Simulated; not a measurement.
## Zone-centre phonons of YC₂: input and output

The calculation used DFT PBEsol, scalar-relativistic, plane waves, PAW.

Launched with:
```bash
dft run input.yaml --threads 1 --pin off --max-ram 3072MiB --backend cpu --events-out ev --progress --plain --runs-dir out
```

Input (bare energies are in eV):
```yaml
crystal:
  lattice:
    - [-1.8121698891, 1.8121698891, 3.0764019525]
    - [1.8121698891, -1.8121698891, 3.0764019525]
    - [1.8121698891, 1.8121698891, -3.0764019525]
  atoms:
    - { symbol: "Y", position: [0.0, 0.0, 0.0] }
    - { symbol: C, position: [0.3943751677, 0.3943751677, 0.0] }
    - { symbol: C, position: [0.6056248323, 0.6056248323, 0.0] }
basis:
  ecutwfc: 420
kpoints:
  mp_grid: { grid: [16, 16, 16] }
hamiltonian:
  xc: pbesol
scf:
  occupations: { method: fermi_dirac, width: 0.15 }
output:
  eigenvalues: true
phonons:
  method: dfpt
  eigenvectors: true
```

Results section of the output:
```
--- Phonons (Γ-DFPT): 4 representative perturbations + reference, on 621 of 4096 k-points (Σ response iterations 12) ---
  k mesh reduced under 4 symmetry operations, with k and −k counted as one. Each operation leaves every solved displacement unchanged or reverses it
  ASR residual: 1.886e-4 → 0.000e0 eV/Å²; symmetrization residual: 1.533e-6 eV/Å²
  ASR residual per site (eV/Å²): 1.89e-4 1.41e-4 1.41e-4
  Γ frequencies (cm⁻¹): 0.00 0.00 0.00 338.28 338.28 398.05 449.56 449.56 1644.75
  non-analytic LO–TO correction: not included (Born effective charges unavailable; polar crystals: no LO–TO splitting at Γ)
```

The run took 2.9 min on 1 thread of Arm Neoverse V1, with other jobs on the host, peak memory 1.2 GiB.

In a metal, frequencies and elastic constants depend on the k mesh and the smearing, soft modes and shear constants most.